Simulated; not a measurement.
YN:

```xyz
2
Lattice="0.0000 2.4385 2.4385 2.4385 0.0000 2.4385 2.4385 2.4385 0.0000" Properties=species:S:1:pos:R:3 pbc="T T T"
Y     0.0000    0.0000    0.0000
N     2.4385    2.4385    2.4385
```

```yaml
Program: an electronic-structure code
Task: single point
Functional: PBE
Potentials_or_basis: built-in PAW
Cutoff: "420 eV (not typed: the program's choice for these potentials)"
k_mesh: 9 × 9 × 9
Occupations: fermi-dirac, width 0.05 eV
Spin: no spin polarisation
```

On this cell: pressure 3.0 GPa; largest force zero by symmetry; band gap on the k mesh 0.24 eV, indirect (least direct gap 0.64 eV).

The same run follows on a disturbed copy (atoms moved at random, drawn with an rms of 0.05 Å):

```
Y N
1.0
     0.00000    2.43850    2.43850
     2.43850    0.00000    2.43850
     2.43850    2.43850    0.00000
Y N
1 1
Direct
  0.01193 0.98222 0.01773
  0.49027 0.50510 0.50827
```

What does the disturbed cell give?

The energy moves by +2.8 meV/atom; pressure 3.2 GPa; largest force 0.163 eV/Å; band gap on the k mesh 0.34 eV, indirect (least direct gap 0.70 eV).

Forces in eV/Å, atoms in the order of the input:
```
Y    0.053 -0.154  0.005
N   -0.053  0.154 -0.005
```

Stress tensor (GPa, compression positive):
```
2.91 0.08 0.00
0.08 3.92 0.01
0.00 0.01 2.67
```

Caveats: odd divisions of the mesh miss points on the zone boundary, where band edges often lie, so the gap on the mesh can be too wide.

A k mesh can miss the band edges.

Of two timed runs behind this (PBE single point; inputs of 2 atoms), the shorter took 1.8 s of wall time and the longer 13 s, on one thread of Intel Xeon at 2.3 GHz. Launch command: `dft run input.yaml --threads 1 --pin off --max-ram 3584MiB --backend cpu --events-out ev --progress --plain --runs-dir out`. The hosts were shared with other jobs. The program was a development build.
